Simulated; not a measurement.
Runs of the program on TlBi2. The structure is hexagonal, space group P6/mmm (No. 191). Conventional cell: a = 5.709 Å, b = 5.709 Å, c = 3.394 Å, α = 90.00°, β = 90.00°, γ = 120.00°. Bi (site symmetry -6m2) has 5 Bi at 3.30 to 3.39 Å and 6 Tl at 3.71 Å as nearest neighbours. Around Tl (site symmetry 6/mmm) lie 2 Tl at 3.39 Å and 12 Bi at 3.71 Å. The cell is a database's computed one.

| level | cutoff (eV) | gap on the mesh (eV) | pressure (GPa) |
| --- | --- | --- | --- |
| LDA | 420 | none | (a) |
| PBEsol | 420 | none | -1.3 |
| r2SCAN | 500 | none | 0.7 |
| PBE0 | 420 | none | 0.1 |
| HSE06 | 420 | none | 0.1 |

Alike in all rows: task projected density of states; potentials or basis built-in PAW; no spin polarisation; cell as given; k mesh 3 × 3 × 5; smearing fermi-dirac 0.05 eV; the mesh is coarse, so values aren't converged.

Question: Fill in the values left out.

Answer: (a) -2.6.

Caveats: all runs use coarse meshes; spin-orbit coupling is left out, which moves the levels of the heavy elements; the PAW data sets come from PBE, with cores solved anew for the run's functional, which leaves a small shift of forces and pressure; the density of states is complete only up to the lowest level of the last band computed; the thresholds are loose for stress (some runs).

A k mesh can miss the band edges, and the runs leave out spin-orbit coupling on Bi, Tl.

A gap of «none» marks a metal or a gap under the smearing width.

Timing: 5 timed runs behind this (inputs of 3 atoms) needed 2.1 to 18 s of wall time each (median 5 s), on 2 threads of Arm Neoverse V2. Launch command: `dft run input.yaml --threads 2 --pin off --max-ram 5632MiB --backend cpu --events-out ev --progress --plain --runs-dir out`. The hosts were shared, and the program was a development build.
